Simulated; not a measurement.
MgZnO2 (R-3m) from a database of computed structures, relaxed with r2SCAN in a plane-wave code: space group R-3m (No. 166), trigonal; conventional cell a = 3.001 Å, c = 14.625 Å, 9.50 Å³ an atom. Mg has 6 O at 2.10 Å; Zn has 6 O at 2.14 Å; O has 3 Mg at 2.10 Å and 3 Zn at 2.14 Å. The primitive cell holds 4 atoms in 38.01 Å³. Calculated for a static, non-magnetic cell.

Computed values: HSE06 (6×6×6) gives a least gap of 4.47 eV and a least direct gap of 4.84 eV. PBEsol's static dielectric constant, on its own cell and averaged over directions, is 16.9.

**Question.** What is the density?

**Answer.** The cell holds 1 Mg, 1 Zn, 2 O: M = 1×24.305 + 1×65.380 + 2×15.999 = 121.68 u in V = 38.01 Å³. ρ = 1.66054 × M/V = 1.66054 × 121.68/38.01 = 5.316 g/cm³, for the static r2SCAN lattice.

**Question.** At what wavelength does absorption set in by HSE06, excitons left aside?

**Answer.** λ = 1239.84 eV nm/E: 277 nm for the least gap, where it needs phonons and is weak, and 256 nm for direct transitions. That lies in the ultraviolet, so by this gap the crystal is transparent to visible light.

**Question.** As a gate dielectric 2 nm thick, what equivalent oxide thickness and capacitance would it have, with 3.9 for amorphous SiO₂?

**Answer.** EOT = t × 3.9/κ = 2 × 3.9/16.9 = 0.46 nm; C/A = ε₀κ/t = 8.854 × 16.9/2 = 74.8 fF/µm². This takes the ideal crystal's mean κ, without interface layers; the tensor is anisotropic (15.1, 17.9, 17.9), so an oriented film differs.

Run times: 7 timed runs behind this needed 2.7 to 98 s of wall time each (median 8.5 s), on 2 threads of AMD EPYC 9R45 (Zen 5) or Arm Neoverse V2. Among them: PBE relaxation (4 atoms), 3.1 s; PBE band structure (4 atoms), 3.4 s; PBEsol relaxation (4 atoms), 8.5 s; r2SCAN relaxation (4 atoms), 19 s; HSE06 single point (4 atoms), 72 s; PBEsol phonon run, 98 s. Each time covers all that its run computed. The hosts were shared with other jobs. The program was a development build.
